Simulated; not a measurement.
LuPO4: field gradients at two levels of theory

Cell: a COD entry, its atoms then relaxed with PBE in this cell.

Space group I4_1/amd:1 (No. 141); a = 6.7920, c = 5.9550 Å.

```
site  Wyckoff  site symmetry       x       y       z
  Lu       4a           -4m2  0.0000  0.5000  0.2500
   P       4b           -4m2  0.0000  0.0000  0.5000
   O      16h            .m.  0.0000  0.1777  0.3372
```

One atom of each set is listed; the run and its k-mesh use a cell of 12 atoms with edges of 5.65, 5.65, 5.65 Å.

First run. The numbers come from a DFT calculation (PBE, plane waves and PAW, scalar-relativistic, 420 eV cutoff, Γ-centred 5×5×5 k-points, Fermi–Dirac smearing 0.02 eV).

```
site  V_zz (10²¹ V/m²)     η
  Lu             -2.85  0.00
   P             -0.58  0.00
   O              9.19  0.22
```

Second run. The same atoms and settings, except that spin–orbit coupling is included (fully relativistic PAW files).

(1) Given the first result, estimate the second.

Results:

(1) 

```csv
site,V_zz,η,change of V_zz
Lu,-2.95,0.00,-0.10
P,-0.58,0.00,0.00
O,9.20,0.22,+0.01
```

The largest change of V_zz is on Lu, from -2.85 to -2.95. In per cent, |V_zz| changes by +3 on Lu, -1 on P, 0 on O (all sites that start above 0.5).

For the first run: At this cell the PBE pressure is 5 GPa, so with PBE the cell would grow if it were relaxed.
For the second run: At this cell the principal stresses reach 5 GPa in size with PBE, which can matter for small gradients.

Cost: of two timed runs behind this (inputs of 12 atoms), the shorter needed 33 s of wall time and the longer 2.5 min, on one thread of Arm Neoverse V2. Launch command: `dft run input.yaml --threads 1 --pin off --max-ram 2560MiB --backend cpu --events-out ev --progress --plain --runs-dir out`. The hosts were shared, and the program was a development build.
